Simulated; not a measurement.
# AlIr: equation of state with PBE

AlIr:

```
CELL_PARAMETERS angstrom
2.99455 0.00000 0.00000
0.00000 2.99455 0.00000
0.00000 0.00000 2.99455
ATOMIC_POSITIONS crystal
Ir 0.50000 0.50000 0.50000
Al 0.00000 0.00000 0.00000
```

The cell comes from a database or a generator and needn't be the stable form of this composition.

```
Program             : unnamed code
Task                : equation of state
Functional          : PBE
Potentials or basis : all-electron LAPW, scalar-relativistic
Basis error allowed : 0.0005 eV/atom
k mesh              : 9 × 9 × 9
Occupations         : fermi-dirac, width 0.05 eV
Spin                : no spin polarisation
```

* Equilibrium volume: 13.70 Å³/atom
* Bulk modulus: 228 GPa
* Pressure derivative of the bulk modulus: 4.6

Energy against volume, from the lowest point:
| volume (Å³/atom) | energy (meV/atom) |
| --- | --- |
| 12.621 | 70.87 |
| 12.890 | 38.51 |
| 13.158 | 16.62 |
| 13.427 | 4.11 |
| 13.695 | 0.00 |
| 13.964 | 3.42 |
| 14.232 | 13.58 |

All runs of the series together: 77 s on 1 thread of Arm Neoverse V2 (shared host).

The run has no spin-orbit coupling, so splittings on Ir are missing.
